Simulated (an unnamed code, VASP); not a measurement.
# Cross-check of SiO2 (Cristobalite) between VASP and the unnamed code

Wanted: the spread between two codes on one cell, functional and k mesh. The cell is taken from a series of runs on this material, whose earlier steps may have relaxed, scaled, displaced or heated it; both programs get it as it stands.

Program: the unnamed code. Level of theory: plane waves, with VASP 6.6.1 beside it; PBEsol. Results are calculated unless marked as measured.

**1. Starting point**

It takes space group P4_12_12 (No. 92, tetragonal). Conventional cell: a = 4.982 Å, b = 4.982 Å, c = 6.963 Å, α = 90.00°, β = 90.00°, γ = 90.00°. Si has 4 O at 1.62 Å nearest. O has 2 Si at 1.62 Å nearest. Farther neighbours and most contacts between anions are not listed.

**2. VASP: single point, PBEsol**

A single point takes one fixed geometry, so differences don't come from the geometry; what else differs is listed under the comparison.

Lines of VASP's logs that name or quote its potential files are left out.

Input file INCAR:

```
SYSTEM = SiO2
PREC = Accurate
ENCUT = 520
EDIFF = 1E-06
NELM = 120
ISMEAR = 0
SIGMA = 0.01
LREAL = .FALSE.
ALGO = Normal
GGA = PS
NBANDS = 44
LORBIT = 11
LWAVE = .FALSE.
LCHARG = .FALSE.
ISIF = 2
LASPH = .TRUE.
GGA_COMPAT = .FALSE.
EFERMI = MIDGAP
KPAR = 2
```

Input file POSCAR:

```
SiO2
1.0
    4.9820000000      0.0000000000      0.0000000000
    0.0000000000      4.9820000000      0.0000000000
    0.0000000000      0.0000000000      6.9630000000
Si O
4 8
Direct
    0.8026519163      0.1973480837      0.7500000000
    0.6973480837      0.6973480837      0.5000000000
    0.1973480837      0.8026519163      0.2500000000
    0.3026519163      0.3026519163      0.0000000000
    0.1109015206      0.2380742228      0.8178513859
    0.2619257772      0.6109015206      0.0678513859
    0.8890984794      0.7619257772      0.3178513859
    0.7380742228      0.3890984794      0.5678513859
    0.6109015206      0.2619257772      0.9321486141
    0.7619257772      0.8890984794      0.6821486141
    0.3890984794      0.7380742228      0.4321486141
    0.2380742228      0.1109015206      0.1821486141
```

Input file KPOINTS:

```
Automatic mesh
0
Gamma
4 4 3
0 0 0
```

Potentials, in the order of the species: Si and O (PBE family, release 64).

Command:

```bash
$ mpirun -np 2 vasp_std
```

Numbers of over 12 decimals in the logs are rounded to 6 here.

The log of the run:

```text
[banner, memory and clock lines left out]
running    2 mpi-ranks, on    1 nodes
 distrk:  each k-point on    1 cores,    2 groups
 distr:  one band on    1 cores,    1 groups

 POSCAR found type information on POSCAR SiO
 POSCAR found :  2 types and      12 ions
|                                                                             |
|               ----> ADVICE to this user running VASP <----                  |
|                                                                             |
|     You enforced a specific xc type in the INCAR file but a different       |
|     [... a line on the potential file left out ...]
|     I HOPE YOU KNOW WHAT YOU ARE DOING!                                     |
|                                                                             |

 LDA part: xc-table for (Slater+PW92), standard interpolation
 POSCAR, INCAR and KPOINTS ok, starting setup
 FFT: planning ... GRIDC
 FFT: planning ... GRID_SOFT
 FFT: planning ... GRID
 WAVECAR not read
 entering main loop
       N       E                     dE             d eps       ncg     rms          rms(c)
DAV:   1     0.404397495189E+03    0.40440E+03   -0.32767E+04  1064   0.132E+03
DAV:   2    -0.782425768979E+02   -0.48264E+03   -0.46833E+03  1344   0.312E+02
DAV:   3    -0.110031474498E+03   -0.31789E+02   -0.31633E+02  1288   0.850E+01
DAV:   4    -0.110455324226E+03   -0.42385E+00   -0.42295E+00  1344   0.108E+01
DAV:   5    -0.110462874304E+03   -0.75501E-02   -0.75458E-02  1272   0.140E+00    0.285E+01
DAV:   6    -0.987947921666E+02    0.11668E+02   -0.44487E+01  1236   0.304E+01    0.139E+01
DAV:   7    -0.987086416029E+02    0.86151E-01   -0.12504E+00  1224   0.472E+00    0.508E+00
DAV:   8    -0.986682925755E+02    0.40349E-01   -0.64054E-02  1312   0.161E+00    0.185E+00
DAV:   9    -0.986768178644E+02   -0.85253E-02   -0.29275E-02  1144   0.104E+00    0.370E-01
DAV:  10    -0.986805946871E+02   -0.37768E-02   -0.58085E-03  1240   0.339E-01    0.118E-01
DAV:  11    -0.986806478339E+02   -0.53147E-04   -0.15805E-03  1288   0.200E-01    0.296E-02
DAV:  12    -0.986806649237E+02   -0.17090E-04   -0.50339E-05  1232   0.359E-02    0.239E-02
DAV:  13    -0.986806755495E+02   -0.10626E-04   -0.33061E-05  1216   0.266E-02    0.421E-03
DAV:  14    -0.986806765202E+02   -0.97067E-06   -0.10398E-06   920   0.541E-03
   1 F= -.98680677E+02 E0= -.98680677E+02  d E =0.000000E+00
```

Parts of OUTCAR (step 2):

```text
ion  position               nearest neighbor table
   1  0.803  0.197  0.750-   5 1.62  10 1.62   9 1.62   8 1.62   2 3.08   4 3.08   2 3.08   4 3.08

  LATTYP: Found a simple tetragonal cell.
 ALAT       =     4.9820000000
 C/A-ratio  =     1.3976314733

 Subroutine GETGRP returns: Found  8 space group operations
 (whereof  2 operations were pure point group operations)

The static configuration has the point symmetry C_2 .
 The point group associated with its full space group is D_4 .

 Found     12 irreducible k-points:

   k-points           NKPTS =     12   k-points in BZ     NKDIM =     12   number of bands    NBANDS=     44

   dimension x,y,z NGX =    40 NGY =   40 NGZ =   54
   dimension x,y,z NGXF=    80 NGYF=   80 NGZF=  108

   ENCUT  =  520.0 eV  38.22 Ry    6.18 a.u.   9.26  9.26 12.95*2*pi/ulx,y,z

   NELECT =      64.0000    total number of electrons

 k-points in reciprocal lattice and weights: Automatic mesh
   0.00000000  0.00000000  0.00000000       0.021
   0.25000000  0.00000000  0.00000000       0.083
   0.50000000  0.00000000  0.00000000       0.042
   0.25000000  0.25000000  0.00000000       0.083
   0.50000000  0.25000000  0.00000000       0.083
   0.50000000  0.50000000  0.00000000       0.021
   0.00000000  0.00000000  0.33333333       0.042
   0.25000000  0.00000000  0.33333333       0.167
   0.50000000  0.00000000  0.33333333       0.083
   0.25000000  0.25000000  0.33333333       0.167
   0.50000000  0.25000000  0.33333333       0.167
   0.50000000  0.50000000  0.33333333       0.042

 average (electrostatic) potential at core
       1 -87.3340       2 -87.3340       3 -87.3340       4 -87.3340       5 -73.4338
       6 -73.4338       7 -73.4338       8 -73.4338       9 -73.4338      10 -73.4338
      11 -73.4338      12 -73.4338

 E-fermi :   2.8130

 k-point     1 :       0.0000    0.0000    0.0000
  band No.  band energies     occupation
    ...
     28      -1.2440      2.00000
     29      -0.6501      2.00000
     30      -0.2958      2.00000
     31      -0.2958      2.00000
     32       0.0123      2.00000
     33       5.6137      0.00000
     34       8.6768      0.00000
     35       8.6768      0.00000
     36       9.1119      0.00000
     37       9.1119      0.00000
    ...

 k-point     2 :       0.2500    0.0000    0.0000
  band No.  band energies     occupation
    ...
     28      -1.0505      2.00000
     29      -0.7294      2.00000
     30      -0.4755      2.00000
     31      -0.3523      2.00000
     32      -0.1648      2.00000
     33       6.2512      0.00000
     34       8.7922      0.00000
     35       8.8859      0.00000
     36       9.0376      0.00000
     37       9.1041      0.00000
    ...

 k-point     3 :       0.5000    0.0000    0.0000
  band No.  band energies     occupation
    ...
     28      -0.9845      2.00000
     29      -0.6341      2.00000
     30      -0.6341      2.00000
     31      -0.4732      2.00000
     32      -0.4732      2.00000
     33       7.6474      0.00000
     34       7.6474      0.00000
     35       9.1400      0.00000
     36       9.1400      0.00000
     37       9.6836      0.00000
    ...

  Total        0.9242423      0.9242423      0.5545048      0.0000000      0.0000000     -0.0000000
  in kB        8.5682585      8.5682585      5.1405795      0.0000000      0.0000000     -0.0000000
  external PRESSURE =       7.4256988 kB  Pullay stress =       0.0000000 kB

  energy-cutoff  :      520.00
  volume of cell :      172.82
      direct lattice vectors                 reciprocal lattice vectors
     4.982000000  0.000000000  0.000000000     0.200722601  0.000000000  0.000000000
     0.000000000  4.982000000  0.000000000     0.000000000  0.200722601  0.000000000
     0.000000000  0.000000000  6.963000000     0.000000000  0.000000000  0.143616257

 POSITION                                       TOTAL-FORCE (eV/Angst)
 -----------------------------------------------------------------------------------
      3.99881      0.98319      5.22225         0.004477     -0.004477     -0.000000
      3.47419      3.47419      3.48150        -0.004477     -0.004477     -0.000000
      0.98319      3.99881      1.74075        -0.004477      0.004477     -0.000000
      1.50781      1.50781      0.00000         0.004477      0.004477     -0.000000
      0.55251      1.18609      5.69470         0.009715     -0.007500     -0.013397
      1.30491      3.04351      0.47245         0.007500      0.009715     -0.013397
      4.42949      3.79591      2.21320        -0.009715      0.007500     -0.013397
      3.67709      1.93849      3.95395        -0.007500     -0.009715     -0.013397
      3.04351      1.30491      6.49055         0.009715      0.007500      0.013397
      3.79591      4.42949      4.74980         0.007500     -0.009715      0.013397
      1.93849      3.67709      3.00905        -0.009715     -0.007500      0.013397
      1.18609      0.55251      1.26830        -0.007500      0.009715      0.013397
 -----------------------------------------------------------------------------------
    total drift:                               -0.000000      0.000000     -0.000000

  FREE ENERGIE OF THE ION-ELECTRON SYSTEM (eV)
  ---------------------------------------------------
  free  energy   TOTEN  =       -98.6806765202 eV

  energy  without entropy=      -98.6806765202  energy(sigma->0) =      -98.68067652

 total charge
# of ion       s       p       d       tot
------------------------------------------
    1        0.647   1.001   0.000   1.648
    2        0.647   1.001   0.000   1.648
    3        0.647   1.001   0.000   1.648
    4        0.647   1.001   0.000   1.648
    5        1.545   3.681   0.000   5.226
    6        1.545   3.681   0.000   5.226
    7        1.545   3.681   0.000   5.226
    8        1.545   3.681   0.000   5.226
    9        1.545   3.681   0.000   5.226
   10        1.545   3.681   0.000   5.226
   11        1.545   3.681   0.000   5.226
   12        1.545   3.681   0.000   5.226
--------------------------------------------------
tot         14.949  33.449   0.000  48.398

[... 3 further parts left out ...]
```

The run ends at a pressure of 0.74 GPa, with forces up to 0.018 eV/Å.

**3. The unnamed code: single point, PBEsol**

The unnamed code runs on its PAW soft_1 files.

The same cell, functional and mesh now go to the unnamed code, which takes its cutoff from its data sets.

Input file input.yaml:

```yaml
crystal:
  lattice:
    - [4.982, 0.0, 0.0]
    - [0.0, 4.982, 0.0]
    - [0.0, 0.0, 6.963]
  atoms:
    - { symbol: Si, position: [0.8026519163, 0.1973480837, 0.75] }
    - { symbol: Si, position: [0.6973480837, 0.6973480837, 0.5] }
    - { symbol: Si, position: [0.1973480837, 0.8026519163, 0.25] }
    - { symbol: Si, position: [0.3026519163, 0.3026519163, 0.0] }
    - { symbol: O, position: [0.1109015206, 0.2380742228, 0.8178513859] }
    - { symbol: O, position: [0.2619257772, 0.6109015206, 0.0678513859] }
    - { symbol: O, position: [0.8890984794, 0.7619257772, 0.3178513859] }
    - { symbol: O, position: [0.7380742228, 0.3890984794, 0.5678513859] }
    - { symbol: O, position: [0.6109015206, 0.2619257772, 0.9321486141] }
    - { symbol: O, position: [0.7619257772, 0.8890984794, 0.6821486141] }
    - { symbol: O, position: [0.3890984794, 0.7380742228, 0.4321486141] }
    - { symbol: O, position: [0.2380742228, 0.1109015206, 0.1821486141] }
kpoints:
  mp_grid: { grid: [4, 4, 3] }
scf:
  occupations: { method: fixed }
hamiltonian:
  xc: pbesol
  pseudopotentials:
    kind: paw
    frozen_core: stored
    paw: { folder: soft_1 }
    xc_functional: pbe
output:
  forces: false
  stress: false
  efg: { quadrupole_moments_barn: { O: -0.02558 } }
```

Command:

```bash
$ dft run input.yaml --threads 4 --pin off --max-ram 8192MiB --backend cpu --events-out ev --progress --plain --runs-dir out
```

The log of the run:

```text
Engine: dft, aarch64-unknown-linux-gnu
Pseudopotentials: kind: paw
Pseudopotential: Si, paw, valence charge 4, recommended cutoff 420 eV (normal), soft_1/Si.paw
Pseudopotential: O, paw, valence charge 6, recommended cutoff 420 eV (normal), soft_1/O.paw
Functional definition: PBEsol
  exchange = pbesol_x
  correlation = pbesol_c
Crystal: 12 atoms, lattice volume = 172.824 Å³
Basis set: ecut = 420 eV, 3387 PW (Γ)
Bands: 44, of which v1, the nominal top of the filled ones, is band 32 counted from 1 (31 counted from 0)
Symmetry: 8 space group operations
Space group: P41212 (ITA 92), of the structure as read, at distance tolerance 5.6e-5 Å
k-points: 12 of 48
Non-local potential: Si, projectors of the file, l = 0: 2, l = 1: 2, l = 2: 1
Non-local potential: O, projectors of the file, l = 0: 2, l = 1: 2, l = 2: 1
PAW form: soft (Blöchl's): semilocal exchange-correlation on the pseudo side does not see the compensation charge
PAW frozen core: Si, as the file was generated: the input asks for it (`frozen_core: stored`)
PAW frozen core: O, as the file was generated: the input asks for it (`frozen_core: stored`)
PAW one-centre angular grid: Si, 110 points (default); XC on 64 Gauss nodes
PAW one-centre angular grid: O, 110 points (default); XC on 64 Gauss nodes
Initial density: superposition of atomic densities (chi_scale 0.1, normalization cell, long waves kept (reshape's long-wave potential 0.00 eV rms))
Initial wavefunctions: pseudopotential atomic-orbital guess
Functional: x = pbesol(κ = 0.804, μ = 0.123457), c = pbesol(β = 0.046)
SCF iter   1: F=—  HF=-6992.464607 eV  |F-HF|=—  |Δ(HF+E_count)|=         —  Δρ=1.16e-1  dr2=2.12e1  ethr=3.10e-3  ⟨swp⟩=4.8  Hψ=2112  notcnv=0  defer=106
preconditioner: auto → Resta (q_TF=auto, 2.312 Å⁻¹)  ε∞=2.6  [insulator: Δε(μ)=7.003 eV  Ē_g=17.747 eV  n_scr=36 (ndim 8)  ℏωp=22.6 eV  f_vac=0.107  ε∞_Penn≈2.6]
SCF iter   2: F=—  HF=-6986.645282 eV  |F-HF|=—  |Δ(HF+E_count)|=    5.82e0  Δρ=4.11e-2  dr2=1.19e0  ethr=3.10e-3  ⟨swp⟩=4.1  Hψ=1401  notcnv=0  defer=111
SCF iter   3: F=—  HF=-6986.500803 eV  |F-HF|=—  |Δ(HF+E_count)|=   1.44e-1  Δρ=1.98e-2  dr2=3.87e-1  ethr=1.87e-3  ⟨swp⟩=2.0  Hψ=493  notcnv=0  defer=79
automatic band count: iteration 3 solves 41 bands in place of 44: the levels show a gap, and the empty bands left out lie too high to hold charge; the band table lists the bands solved (type scf.n_extra_bands for more)
SCF iter   4: F=—  HF=-6986.494776 eV  |F-HF|=—  |Δ(HF+E_count)|=   6.03e-3  Δρ=1.55e-3  dr2=3.85e-3  ethr=6.05e-4  ⟨swp⟩=3.0  Hψ=880  notcnv=0  defer=78
SCF iter   5: F=—  HF=-6986.502904 eV  |F-HF|=—  |Δ(HF+E_count)|=   8.13e-3  Δρ=3.35e-4  dr2=2.19e-4  ethr=6.01e-6  ⟨swp⟩=3.4  Hψ=805  notcnv=0  defer=83
SCF iter   6: F=—  HF=-6986.503192 eV  |F-HF|=—  |Δ(HF+E_count)|=   2.87e-4  Δρ=6.96e-5  dr2=1.16e-5  ethr=3.42e-7  ⟨swp⟩=2.2  Hψ=784  notcnv=0  defer=83
SCF iter   7: F=—  HF=-6986.503227 eV  |F-HF|=—  |Δ(HF+E_count)|=   3.57e-5  Δρ=1.23e-5  dr2=2.58e-7  ethr=1.81e-8  ⟨swp⟩=2.0  Hψ=901  notcnv=0  defer=81
SCF iter   8: F=-6986.503228 eV  HF=-6986.503228 eV  |F-HF|=3.16e-8  |Δ(HF+E_count)|=   8.53e-7  Δρ=2.85e-6  dr2=1.23e-8  ethr=1.56e-10  ⟨swp⟩=3.0  Hψ=1174  notcnv=0
SCF 1 converged in 8 iterations: F = -6986.503228 eV  dr2 = 1.23e-8
  greatest PAW one-centre occupation: 0.860 electrons in one spin orbital (limit 2), on the O atom at site 11 (counted from 0), in its partial waves of l = 0
SCF converged after 8 iterations
Free energy (F): -6986.503228 eV
Harris-Foulkes:  -6986.503228 eV  (|F-HF|=3.16e-8)
Internal energy: -6986.503228 eV  (E = F + TS)
E sigma→0 (E₀):  -6986.503228 eV
Fermi energy:    1.246198 eV
--- Per-component energies (eV) ---
  E_band       = -359.965768
  E_kinetic    = 1549.124683
  E_local      = -4428.158130  (includes V_loc(G=0)·N_el)
  E_nonlocal   = 505.539288
  E_hartree    = 1649.979095
  E_xc         = -793.130080
  E_vxc        = -921.926263  (∫ρ·V_xc dr)
  E_paw        = -3255.974599  (= ΣΔE_a)
  E_vpaw       = -364.508849  (= ΣTr[D̂ρ^β])
  E_aug_tail   = 0.006663  (compensation charges beyond the density's cutoff)
  E_ewald      = -2213.890148
  E_smearing   = -0.000000  (= −TS)
  E_closure    = -0.000000  (closes the sum)
  Σ components = -6986.503228   (vs F -6986.503228, Δ=0.00e0)
--- PAW observables at the nuclei: V_zz in 10²¹ V/m², potentials from the cell's mean, atoms counted from 1 ---
  atom   1  Si V_zz =    -0.336546   η = 0.8200   by run symmetry: allowed
            electrostatic potential = -1353.479891 V   contact ρ = none
  atom   2  Si V_zz =    -0.336546   η = 0.8200   by run symmetry: allowed
            electrostatic potential = -1353.479891 V   contact ρ = none
  atom   3  Si V_zz =    -0.336546   η = 0.8200   by run symmetry: allowed
            electrostatic potential = -1353.479891 V   contact ρ = none
  atom   4  Si V_zz =    -0.336546   η = 0.8200   by run symmetry: allowed
            electrostatic potential = -1353.479891 V   contact ρ = none
  atom   5  O  V_zz =    +9.567859   η = 0.1671   by run symmetry: allowed   C_q = -5.9179 MHz
            electrostatic potential = -617.466222 V   contact ρ = none
  atom   6  O  V_zz =    +9.567859   η = 0.1671   by run symmetry: allowed   C_q = -5.9179 MHz
            electrostatic potential = -617.466222 V   contact ρ = none
  atom   7  O  V_zz =    +9.567859   η = 0.1671   by run symmetry: allowed   C_q = -5.9179 MHz
            electrostatic potential = -617.466222 V   contact ρ = none
  atom   8  O  V_zz =    +9.567859   η = 0.1671   by run symmetry: allowed   C_q = -5.9179 MHz
            electrostatic potential = -617.466222 V   contact ρ = none
  atom   9  O  V_zz =    +9.567859   η = 0.1671   by run symmetry: allowed   C_q = -5.9179 MHz
            electrostatic potential = -617.466222 V   contact ρ = none
  atom  10  O  V_zz =    +9.567859   η = 0.1671   by run symmetry: allowed   C_q = -5.9179 MHz
            electrostatic potential = -617.466222 V   contact ρ = none
  atom  11  O  V_zz =    +9.567859   η = 0.1671   by run symmetry: allowed   C_q = -5.9179 MHz
            electrostatic potential = -617.466222 V   contact ρ = none
  atom  12  O  V_zz =    +9.567859   η = 0.1671   by run symmetry: allowed   C_q = -5.9179 MHz
            electrostatic potential = -617.466222 V   contact ρ = none
```

Wall time 2.7 s (4 threads of Arm Neoverse V1, shared host); peak memory 0.41 GiB.

In the SCF lines HF is the Harris–Foulkes energy and dr2 the Hartree energy of the density residual, in eV; the loop may stop once dr2 is under the threshold and the program's other checks hold. Hψ counts applications of the Hamiltonian.

**4. Comparison**

Known differences besides the potentials themselves: fixed occupations in the unnamed code, narrow Gaussian smearing in VASP; the cutoff is 420 eV in the unnamed code and 520 eV in VASP. Total energies have different zeros and are not compared.

Both answers:

| quantity | unnamed code | VASP | difference |
| --- | --- | --- | --- |
| gap on the k mesh (eV) | 5.606 | 5.601 | +0.005 |

A gap on the mesh is an upper bound, since the band edges may lie between its points.

**5. Results**

* difference in gap on the k mesh (single point, PBEsol): 0.0045 eV

In words: The difference in gap on the k mesh is 0.0045 eV (single point, PBEsol), within the 0.08 eV picked in this series as the mark of a large difference. Such differences can come from data sets, numerical settings and the points named under the comparisons, not from the functional's error against experiment.

[Lines on the potential files, build, host, timing and source positions are cut from VASP's logs without a mark.]

[Logs are printed without paths, hosts, clocks, repeated set-up lines and the standing remarks that a program may print on its own settings, such as how far it seeks lower states.]

[Hosts, paths, dates, database ids (printed as entryN), source tags and the programs' standing remarks are cut or masked in the printed files.]

[VASP runs that did not converge can be left out without a line of their own.]
